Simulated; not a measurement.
Which metal conducts best in a thin wire?

Plane-wave DFT, PBEsol, scalar-relativistic PAW potentials, cutoff 420 eV, no spin-orbit coupling; no spin polarisation. Relaxed crystals; Boltzmann transport at 300 K with one relaxation time τ for all states, on bands interpolated from the mesh shown (Fermi–Dirac smearing 0.15 eV in the self-consistent run).

```csv
metal,k mesh,"σ/τ xx, yy, zz (10²⁰ Ω⁻¹ m⁻¹ s⁻¹)","N(E_F) (states eV⁻¹ nm⁻³, both spins)"
Zr₃O (P6_322),6×6×8,"0.78, 0.78, 2.27",50.7
Ti₃AlC₂ (P6_3/mmc),12×12×2,"3.05, 3.05, 0.57",24.9
Ti (P6_3/mmc),18×18×10,"3.12, 3.12, 3.25",53.8
Ir (Fm-3m),20×20×20,"23.52, 23.52, 23.52",63.1
```

**Question.** Get the Fermi velocity and ρλ of each, along its best-conducting axis, without knowing τ.

**Answer.** The trace of σ/τ is e²N(E_F)⟨v²⟩, which gives the root mean square velocity. With ρ = 1/((σ/τ)τ) and λ = vτ the time drops out: ρλ = v/(σ/τ).
```tsv
metal	v (10⁵ m/s)	ρλ (10⁻¹⁶ Ω m²)
Ir (Fm-3m)	8.36	3.6
Zr₃O (P6_322)	2.17	9.6
Ti (P6_3/mmc)	3.32	10.2
Ti₃AlC₂ (P6_3/mmc)	4.09	13.4
```

ρλ measures the inverse of the Fermi surface's area in k space (1/(ρλ) = e²S_F/(12π³ħ) for an isotropic metal), not the velocity: slow d electrons on a large surface can match fast s electrons. Copper's value in the literature is about 6.7×10⁻¹⁶ Ω m².

**Question.** How much resistivity do surfaces and grain boundaries add in a square wire 6 nm wide, with diffuse surfaces, grains as wide as the wire and a reflection coefficient of 0.3?

**Answer.** In the common approximations to Fuchs–Sondheimer and Mayadas–Shatzkes, Δρ = ρλ [3(1 − p)/(4d) + 3R/(2D(1 − R))], with specularity p = 0, R = 0.3, and width d and grain size D both 6 nm, so Δρ = ρλ × 2.32×10⁸ m⁻¹: Ir (Fm-3m) 8.2 μΩ cm, Zr₃O (P6_322) 22.2 μΩ cm, Ti (P6_3/mmc) 23.7 μΩ cm, Ti₃AlC₂ (P6_3/mmc) 31.1 μΩ cm. The rise is smallest in Ir (Fm-3m). The wire's resistivity is this plus the bulk value, which needs phonon and disorder scattering and wasn't computed, so a small ρλ is needed but not enough: a wire metal must also be stable, stay ordered and resist electromigration and oxidation. One τ for all states gives, as a rule, a lower ρλ than one λ would, by some tens of per cent where velocities vary over the Fermi surface, which flatters d metals against copper, and the values hang on the mesh; the best axis of an anisotropic metal needs oriented grains, and the mean velocity understates λ along it.

Spin-orbit coupling, left out, matters for the members with heavy elements.

Cost: about 110 core-minutes for the runs cited, on Arm Neoverse V2, Intel Xeon Platinum 8488C (Sapphire Rapids), Intel Xeon 6975P-C (Granite Rapids) (shared hosts).